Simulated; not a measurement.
The cell is Mo2SeS3 (P3m1) from a database structure; cell and atoms were relaxed with r2SCAN+rVV10. Around Mo lie 6 S at 2.41 Å; around Mo lie 3 S at 2.40 Å and 3 Se at 2.52 Å; around Se lie 3 Mo at 2.52 Å; around S lie 3 Mo at 2.41 Å; around S lie 3 Mo at 2.40 Å.

Space group P3m1 (No. 156). a = 3.205 Å, b = 3.205 Å, c = 12.596 Å, α = 90.00°, β = 90.00°, γ = 120.00°
```tsv
atom	site	symmetry	x	y	z
Mo	1b	3m.	0.3333	0.6667	0.7473
Mo	1a	3m.	0.0000	0.0000	0.2573
Se	1b	3m.	0.3333	0.6667	0.1221
S	1a	3m.	0.0000	0.0000	0.8699
S	1a	3m.	0.0000	0.0000	0.6245
S	1b	3m.	0.3333	0.6667	0.3790
```

3 runs of the program on this cell differ in the functional (and in the settings that go with it). Levels are in eV from each run's valence top; v1 is the last filled band, c1 the first empty one.

Run A, mean stress +1.2 GPa (compression positive):
```tsv
point	v5	v3	v1	c1	c2	c3
Γ	-1.74	-1.45	0.00	2.04	2.04	2.30
M	-2.57	-1.50	-1.20	1.45	1.84	1.94
K	-3.85	-2.74	-0.51	0.81	1.29	1.99
A	-2.51	-1.74	-0.15	2.04	2.04	2.30
```

Run B, mean stress -5.0 GPa (compression positive):
```tsv
point	v5	v3	v1	c1	c2	c3
Γ	-1.65	-1.36	0.00	1.89	1.89	2.18
M	-2.41	-1.46	-1.16	1.33	1.70	1.80
K	-3.69	-2.56	-0.51	0.73	1.18	1.76
A	-2.39	-1.66	-0.13	1.89	1.89	2.18
```

Run C, mean stress -2.2 GPa (compression positive):
```tsv
point	v5	v3	v1	c1	c2	c3
Γ	-1.77	-1.56	0.00	2.60	2.60	2.87
M	-2.74	-1.64	-1.30	1.97	2.38	2.49
K	-4.11	-2.92	-0.45	1.17	1.72	2.55
A	-2.63	-1.77	-0.16	2.60	2.60	2.87
```

Q: Match the runs to LDA, r2SCAN, HSE06.

A: A is r2SCAN, B is LDA, C is HSE06. In order of the gap: LDA 0.73, r2SCAN 0.81, HSE06 1.17 eV.

No spin polarisation and no zero-point or thermal motion.

Spin-orbit coupling is left out.

The program warns that its thresholds are loose for a hybrid's stress.

The meshes of the hybrids are coarse, so their gaps aren't converged to the digits shown.

Cost: 6 timed runs behind this (inputs of 6 atoms) took 5.8 s to 1.7 min of wall time each (median 23 s), on 4 threads of Arm Neoverse V1. For example: LDA single point, 5.8 s; r2SCAN single point, 12 s; HSE06 single point, 83 s; r2SCAN+rVV10 relaxation, 1.7 min. Launch command: `dft run input.yaml --threads 4 --pin off --max-ram 5529MiB --backend cpu --events-out ev --progress --plain --runs-dir out`. This isn't a like-for-like benchmark. The hosts were shared with other jobs. The program was a development build.
